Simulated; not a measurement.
**Calculated with an electronic-structure code: CdCu₂SnSe₄, settings compared**

The input file (plane waves):

```yaml
crystal:
  lattice:
    - [0.0, 5.850468, 0.0]
    - [5.850468, 0.0, 0.0]
    - [2.925234, 2.925234, -5.71834]
  atoms:
    - { symbol: Se, position: [0.39975, 0.39975, 0.7247] }
    - { symbol: Se, position: [0.60025, 0.12445, 0.2753] }
    - { symbol: Se, position: [0.87555, 0.87555, 0.7247] }
    - { symbol: Se, position: [0.12445, 0.60025, 0.2753] }
    - { symbol: Sn, position: [0.5, 0.5, 0.0] }
    - { symbol: Cd, position: [0.0, 0.0, 0.0] }
    - { symbol: Cu, position: [0.75, 0.25, 0.5] }
    - { symbol: Cu, position: [0.25, 0.75, 0.5] }
  symmetry: { tolerance: 0.0003 }
kpoints:
  mp_grid: { grid: [4, 4, 4], shift: [0, 0, 0] }
magnetization:
  spin_polarized: false
scf:
  occupations: { method: fermi_dirac }
hamiltonian:
  pseudopotentials: { kind: paw }
  xc: pbe
basis:
  ecutwfc: 420
output:
  forces: true
  stress: true
  eigenvalues: true
```

Run with:

```bash
dft run input.yaml --threads 1 --pin off --max-ram 2560MiB --backend cpu --events-out ev --progress --plain --runs-dir out
```

Origin of the cell: a database entry, scaled a little.

The smearing width isn't typed, so it takes its default of 0.1 eV.

Output of this run (shortened):

```
Pseudopotentials: kind: paw
Pseudopotential: Se, paw, valence charge 16, recommended cutoff 420 eV (normal), Se.paw
Pseudopotential: Sn, paw, valence charge 14, recommended cutoff 420 eV (normal), Sn.paw
Pseudopotential: Cd, paw, valence charge 20, recommended cutoff 420 eV (normal), Cd.paw
Pseudopotential: Cu, paw, valence charge 19, recommended cutoff 420 eV (normal), Cu.paw
Functional definition: PBE
  exchange = pbe_x(kappa = kappa, mu = beta*pi^2/3)
  correlation = pbe_c(beta = beta)
Crystal: 8 atoms, lattice volume = 195.727 Å³
Basis set: ecut = 420 eV, 3811 PW (Γ), exchange–correlation on 80×80×96 points (8 copies of the dense FFT grid, shifted against one another)
Bands: 82, of which v1, the nominal top of the filled ones, is band 68 counted from 1 (67 counted from 0)
Symmetry: 8 space group operations
[… 10 lines left out …]
Initial density: superposition of atomic densities (neutral atoms: chi_scale 0, normalization atom), corrected by the library's trained network
Functional: x = pbe(κ = 0.804, μ = 0.219515), c = pbe(β = 0.066725)
SCF iter   1: F=—  HF=-49408.126924 eV  Δρ=1.63e-3  dr2=4.96e-3  defer=15
SCF iter   2: F=—  HF=-49408.127862 eV  Δρ=1.88e-3  dr2=3.72e-3  defer=20
SCF iter   3: F=—  HF=-49408.127050 eV  Δρ=4.25e-4  dr2=3.84e-4  defer=12
SCF iter   4: F=—  HF=-49408.127103 eV  Δρ=1.10e-4  dr2=1.37e-5  defer=12
SCF iter   5: F=—  HF=-49408.127181 eV  Δρ=7.18e-5  dr2=6.18e-6  defer=12
SCF iter   6: F=—  HF=-49408.127185 eV  Δρ=1.15e-5  dr2=3.08e-7  defer=12
SCF iter   7: F=—  HF=-49408.127185 eV  Δρ=8.54e-6  dr2=1.42e-7
SCF iter   8: F=-49408.127185 eV  HF=-49408.127185 eV  Δρ=2.06e-6  dr2=1.26e-8
SCF 1 converged in 8 iterations: F = -49408.127185 eV  dr2 = 1.26e-8
SCF converged after 8 iterations
Free energy (F): -49408.127185 eV
Harris-Foulkes:  -49408.127185 eV  (|F-HF|=2.63e-9)
Internal energy: -49408.112979 eV  (E = F + TS)
E sigma→0 (E₀):  -49408.120082 eV
Entropy (-TS):   -0.014206 eV (-1.776 meV/atom)
Fermi energy:    8.919627 eV
--- Per-component energies (eV) ---
  E_band       = -3123.903823
  E_kinetic    = 1768.048828
  E_local      = -26043.014785  (includes V_loc(G=0)·N_el)
  E_nonlocal   = -1581.365978
  E_hartree    = 12314.672245
  E_xc         = -1152.211398
  E_vxc        = -937.775337  (∫ρ·V_xc dr)
  E_paw        = -19210.749752  (= ΣΔE_a)
  E_vpaw       = -959.138688  (= ΣTr[D̂ρ^β])
  E_aug_tail   = -0.001750  (compensation charges beyond the density's cutoff)
  E_ewald      = -15503.490389
  E_smearing   = -0.014206  (= −TS)
  Σ components = -49408.127185   (vs F -49408.127185, Δ=0.00e0)
--- Forces (eV/Å), atoms counted from 1 ---
  atom   1  Se    -0.453148    -0.453148     0.513456
  atom   2  Se    -0.453148     0.453148    -0.513456
  atom   3  Se     0.453148     0.453148     0.513456
  atom   4  Se     0.453148    -0.453148    -0.513456
  atom   5  Sn    -0.000000     0.000000     0.000000
  atom   6  Cd    -0.000000     0.000000     0.000000
  atom   7  Cu    -0.000000     0.000000     0.000000
  atom   8  Cu    -0.000000    -0.000000     0.000000
  max |Σ_I F_I| component: 8.67e-17 eV/Å
--- Stress (GPa, compression-positive) ---
        2.655277       0.000000       0.000000
        0.000000       2.655277       0.000000
        0.000000       0.000000       3.107953
  P = ⅓ Tr σ = 2.8062 GPa (28.062 kbar)
```

The same input was run again with these changes:

1. `kpoints.mp_grid.grid` [4, 4, 4] → [1, 1, 1]; `kpoints.mp_grid.shift` [0, 0, 0] → [0.5, 0.5, 0.5]
2. `kpoints.mp_grid.shift` [0, 0, 0] → [0.5, 0.5, 0.5]
3. `scf.n_extra_bands` default → 16; `kpoints.mp_grid.grid` [4, 4, 4] → [5, 5, 5]
4. `hamiltonian.dispersion` default → d3bjatm; `scf.convergence.dr2_threshold` default → 0.0001; `scf.mixing.algorithm` default → anderson; `scf.mixing.beta` default → 0.2

| run | end | SCF iterations | P (GPa) | max force component (eV/Å) | moment (μB) | ΔE(σ→0) (meV/atom) |
| --- | --- | --- | --- | --- | --- | --- |
| base | converged | 8 | 2.81 | 0.513 | – | 0 |
| 1 | converged | 10 | 5.09 | 1.281 | – | 306.70 |
| 2 | converged | 8 | 2.77 | 0.518 | – | -0.45 |
| 3 | converged | 8 | 2.78 | 0.515 | – | -0.65 |
| 4 | converged | 5 | 0.56 | 0.515 | – | – |

Energies are compared only where functional, datasets, charge and starting cell are the same.

Not properties of the system: run 1 (too coarse or loose: `kpoints.mp_grid.grid` = [1, 1, 1]), run 4 (too coarse or loose: `scf.convergence.dr2_threshold` = 0.0001).

Caveats of the base run: no moments, though an odd count or open d shells may carry them; the k mesh is coarse if the cell is a metal.

Run 2: the k mesh keeps only part of the crystal's symmetry.
Run 4: the SCF threshold is loose for forces.

Time of the base run: 15 s on 1 thread of Arm Neoverse V2 (shared host), peak memory 0.52 GiB, from the program's own first density.
